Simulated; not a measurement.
## Ta2Ni: enthalpy against pressure

Ta2Ni, I4/mcm, a = 6.161 Å, c = 4.809 Å. The structure is a COD entry; whether it is the stable form wasn't checked. The program: PBEsol, PAW, 420 eV, Γ-centred 10×10×10 mesh on 6 atoms, Gaussian smearing 0.10 eV; no spin polarisation. Cell and atoms are relaxed at each pressure, and no other structure is tried, so the rows at high pressure may lie past a change of phase. y is the enthalpy over the state at zero pressure; there V0 = 15.215 Å³/atom. The pressures are the targets, met within 0.04 GPa.

| P (GPa) | y (eV/atom) |
| --- | --- |
| -1.0 | -0.0952 |
| 0.0 | 0.0000 |
| 1.0 | 0.0948 |
| 4.0 | 0.3767 |
| 12.0 | 1.1125 |
| 25.0 | 2.2651 |
| 50.0 | ? |
| 90.0 | 7.4712 |

Problem. Fit y = c1 P + c2 P² + c3 P³ to the other rows, say what c1 and c2 mean, and predict the missing value.

Solution. Least squares on the rows shown. y = 0.094857 P − 0.00018504 P² + 5.9378×10⁻⁷ P³. Since dH/dP = V, c1 is V0: 0.094857 eV/GPa × 160.2 = 15.196 Å³ against 15.215; c2 = −V0/(2B0) gives B0 = 256 GPa, where a Birch–Murnaghan fit to the volumes of the same runs (not shown) gives 234 GPa: a cubic over this range folds the higher terms into c2. At P = 50.0 the fit asked for gives 4.3545 eV/atom. The run gave 4.3615 eV/atom, so the fit is 0.0070 eV/atom too low, 0.093 % of the span of the series, against an rms of 0.0001 eV/atom on the fitted rows. With a term in P⁴ added, a fit to the same known rows predicts 4.3660 eV/atom, a smaller miss on the other side.

Spin–orbit coupling is left out, which can shift energies with elements as heavy as these.

Cost: 8 of the runs behind this (inputs of 6 atoms) took 96 s to 3.4 min of wall time each (median 1.9 min), on one thread of Arm Neoverse V1 or Arm Neoverse V2. For example: PBEsol cell relaxation, 3.4 min. Launch command: `dft run input.yaml --threads 1 --pin off --max-ram 2560MiB --backend cpu --events-out ev --progress --plain --runs-dir out`. The hosts were shared, so the times are rough. The program was a development build.
